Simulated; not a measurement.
Single points with r2SCAN, PAW, spin-restricted, at the geometries given.

Task: Rank them by formation energy per atom at these unrelaxed geometries, against the elements' usual phases, most negative first.
A.
BaTiO3 (500 eV, 3×6×6 mesh on the cell that ran, as a rule the primitive one, fermi-dirac 0.0443 eV)
```cif
data_structure
_symmetry_space_group_name_H-M 'P4mm'
_symmetry_Int_Tables_number 99
_cell_length_a 4.0632
_cell_length_b 4.0632
_cell_length_c 4.0806
_cell_angle_alpha 90.000
_cell_angle_beta 90.000
_cell_angle_gamma 90.000
_cell_volume 67.37
loop_
_atom_site_label
_atom_site_type_symbol
_atom_site_symmetry_multiplicity
_atom_site_Wyckoff_symbol
_atom_site_fract_x
_atom_site_fract_y
_atom_site_fract_z
_atom_site_occupancy
Ba1 Ba 1 a 0.00000 0.00000 0.00000 1
Ti1 Ti 1 b 0.50000 0.50000 0.48200 1
O1 O 1 b 0.50000 0.50000 0.01600 1
O2 O 2 c 0.50000 0.00000 0.51500 1
```
B.
Cu2Cl2F (500 eV, 6×6×6 mesh on the cell that ran, as a rule the primitive one, fermi-dirac 0.1 eV)
Space group Fddd:1 (No. 70). a = 7.442 Å, b = 9.577 Å, c = 9.672 Å, α = 90.00°, β = 90.00°, γ = 90.00°
```json
{"atom": "Cu", "site": "16c", "symmetry": "-1", "x": "0.3750", "y": "0.1250", "z": "0.3750"}
{"atom": "F", "site": "8a", "symmetry": "222", "x": "0.5000", "y": "0.0000", "z": "0.5000"}
{"atom": "Cl", "site": "16g", "symmetry": "..2", "x": "0.5000", "y": "0.5000", "z": "0.6990"}
```
C.
CdF3 (500 eV, 11×11×11 mesh on the cell that ran, as a rule the primitive one, fermi-dirac 0.1 eV)
Space group I4/mmm (No. 139). a = 3.667 Å, b = 3.667 Å, c = 6.397 Å, α = 90.00°, β = 90.00°, γ = 90.00°
| atom | site | symmetry | x | y | z |
| --- | --- | --- | --- | --- | --- |
| F | 4d | -4m2 | 0.0000 | 0.5000 | 0.7500 |
| Cd | 2a | 4/mmm | 0.0000 | 0.0000 | 0.0000 |
| F | 2b | 4/mmm | 0.5000 | 0.5000 | 0.0000 |

Result: A (-3.39 eV), C (-1.50 eV), B (-0.81 eV).

Origins: Cu2Cl2F, a known structure type with other elements, at an estimated volume; CdF3, a known structure type with other elements, at an estimated volume; BaTiO3, a database entry at a rescaled volume. Caveats for one or more cells: many states at the Fermi level without spin polarisation, so a magnetic state may lie lower.

Cost: 3 timed runs behind this (inputs of 4 to 10 atoms) took 39 s to 3 min of wall time each, on one thread (processor not recorded). The program was a development build.
